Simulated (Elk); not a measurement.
Files that Elk wrote for PdRh, in atomic units. Theory: DFT, PBE, all-electron APW+lo, Dirac cores, scalar-relativistic bands (Elk 11.2.3 with local patches).

```
CELL_PARAMETERS angstrom
1.37921 0.79629 4.49525
-1.37921 0.79629 4.49525
0.00000 -1.59258 4.49525
ATOMIC_POSITIONS crystal
Pd 0.00000 0.00000 0.00000
Rh 0.50000 0.50000 0.50000
```

The cell is the one relaxed in the Materials Project (mp-1219925), not relaxed further here; entries there can be hypothetical.

Sampling and basis: a Γ-centred 14×14×14 k mesh, Fermi–Dirac smearing of 0.0544 eV, R·Kmax = 8 on the mean sphere radius, lmax = 10, no spin polarisation; no run of a second program bears this one out, and levels, gaps and moments can depend on Elk's basis and start.

Spin polarisation is left out, and whether a magnetic state lies lower isn't shown here.

EVALCORE.OUT

```
Species :    1 (Pd), atom :    1
 n =  1, l =  0, k =  1 :   -887.2259348    
 n =  2, l =  0, k =  1 :   -129.1850376    
 n =  2, l =  1, k =  1 :   -119.7966722    
 n =  2, l =  1, k =  2 :   -113.9386137    
 n =  3, l =  0, k =  1 :   -22.97798193    
 n =  3, l =  1, k =  1 :   -19.27328001    
 n =  3, l =  1, k =  2 :   -18.25207407    
 n =  3, l =  2, k =  2 :   -11.69517359    
 n =  3, l =  2, k =  3 :   -11.49152896    
Species :    2 (Rh), atom :    1
 n =  1, l =  0, k =  1 :   -845.7178907    
 n =  2, l =  0, k =  1 :   -122.1588593    
 n =  2, l =  1, k =  1 :   -113.0644115    
 n =  2, l =  1, k =  2 :   -107.7496026    
 n =  3, l =  0, k =  1 :   -21.41981100    
 n =  3, l =  1, k =  1 :   -17.86092350    
 n =  3, l =  1, k =  2 :   -16.94644131    
 n =  3, l =  2, k =  2 :   -10.64804266    
 n =  3, l =  2, k =  3 :   -10.46766465
```

EFG.OUT

```
(electric field gradient tensor is in Cartesian coordinates)
Species :    1 (Pd), atom :    1
 EFG tensor :
  0.1322831275     -0.1643550445E-16  0.6162990330E-16
 -0.1643550445E-16  0.1322831275     -0.1791832224E-12
  0.6162990330E-16 -0.1791832224E-12 -0.2645662550    
 trace :   0.4440892099E-15
 eigenvalues :
 -0.2645662550      0.1322831275      0.1322831275    
Species :    2 (Rh), atom :    1
 EFG tensor :
 -0.1110503933     -0.1894441270E-16  0.1097977592E-16
 -0.1894441270E-16 -0.1110503933     -0.2402570522E-12
  0.1097977592E-16 -0.2402570522E-12  0.2221007866    
 trace :  -0.2775557562E-14
 eigenvalues :
 -0.1110503933     -0.1110503933      0.2221007866
```

LINENGY.OUT

```
Species : 1 (Pd), atom : 1
 APW functions :
  l = 0, energy derivative = 0 :   0.1500000000    
  l = 1, energy derivative = 0 :   0.1500000000    
  l = 2, energy derivative = 0 :   0.1500000000    
  l = 3, energy derivative = 0 :   0.1500000000    
  l = 4, energy derivative = 0 :   0.1500000000    
  l = 5, energy derivative = 0 :   0.1500000000    
  l = 6, energy derivative = 0 :   0.1500000000    
  l = 7, energy derivative = 0 :   0.1500000000    
  l = 8, energy derivative = 0 :   0.1500000000    
  l = 9, energy derivative = 0 :   0.1500000000    
  l = 10, energy derivative = 0 :   0.1500000000    
 local-orbital functions :
  l.o. = 1, l = 0, energy derivative = 0 :   0.1500000000    
  l.o. = 1, l = 0, energy derivative = 1 :   0.1500000000    
  l.o. = 2, l = 1, energy derivative = 0 :   0.1500000000    
  l.o. = 2, l = 1, energy derivative = 1 :   0.1500000000    
  l.o. = 3, l = 2, energy derivative = 0 :   0.1500000000    
  l.o. = 3, l = 2, energy derivative = 1 :   0.1500000000    
  l.o. = 4, l = 0, energy derivative = 0 :   0.1500000000    
  l.o. = 4, l = 0, energy derivative = 0 :   -2.741949435    
  l.o. = 5, l = 1, energy derivative = 0 :   0.1500000000    
  l.o. = 5, l = 1, energy derivative = 0 :   -1.481290618    
  l.o. = 6, l = 2, energy derivative = 0 :   0.1500000000    
  l.o. = 6, l = 2, energy derivative = 0 :   0.3230158319    
Species : 2 (Rh), atom : 1
 APW functions :
  l = 0, energy derivative = 0 :   0.1500000000    
  l = 1, energy derivative = 0 :   0.1500000000    
  l = 2, energy derivative = 0 :   0.1500000000    
  l = 3, energy derivative = 0 :   0.1500000000    
  l = 4, energy derivative = 0 :   0.1500000000    
  l = 5, energy derivative = 0 :   0.1500000000    
  l = 6, energy derivative = 0 :   0.1500000000    
  l = 7, energy derivative = 0 :   0.1500000000    
  l = 8, energy derivative = 0 :   0.1500000000    
  l = 9, energy derivative = 0 :   0.1500000000    
  l = 10, energy derivative = 0 :   0.1500000000    
 local-orbital functions :
  l.o. = 1, l = 0, energy derivative = 0 :   0.1500000000    
  l.o. = 1, l = 0, energy derivative = 1 :   0.1500000000    
  l.o. = 2, l = 1, energy derivative = 0 :   0.1500000000    
  l.o. = 2, l = 1, energy derivative = 1 :   0.1500000000    
  l.o. = 3, l = 2, energy derivative = 0 :   0.1500000000    
  l.o. = 3, l = 2, energy derivative = 1 :   0.1500000000    
  l.o. = 4, l = 0, energy derivative = 0 :   0.1500000000    
  l.o. = 4, l = 0, energy derivative = 0 :   -2.521632007    
  l.o. = 5, l = 1, energy derivative = 0 :   0.1500000000    
  l.o. = 5, l = 1, energy derivative = 0 :   -1.339642262    
  l.o. = 6, l = 2, energy derivative = 0 :   0.1500000000    
  l.o. = 6, l = 2, energy derivative = 0 :   0.3583128027
```

Convert the first atom's largest eigenvalue in EFG.OUT to Vzz in SI units.

Elk prints second derivatives of an electron's potential energy, so Vzz = −(-0.2646) × 9.7174×10²¹ V/m² = 2.57×10²¹ V/m².

The reference level, the Fermi level, lies at 0.35977 Ha. How far below it, in eV, is the 3s level of the first atom?

635.05 eV.

Time and hardware: the Elk run behind this (2 atoms in its input) took 4.2 min (wall time) on one thread (processor not recorded).
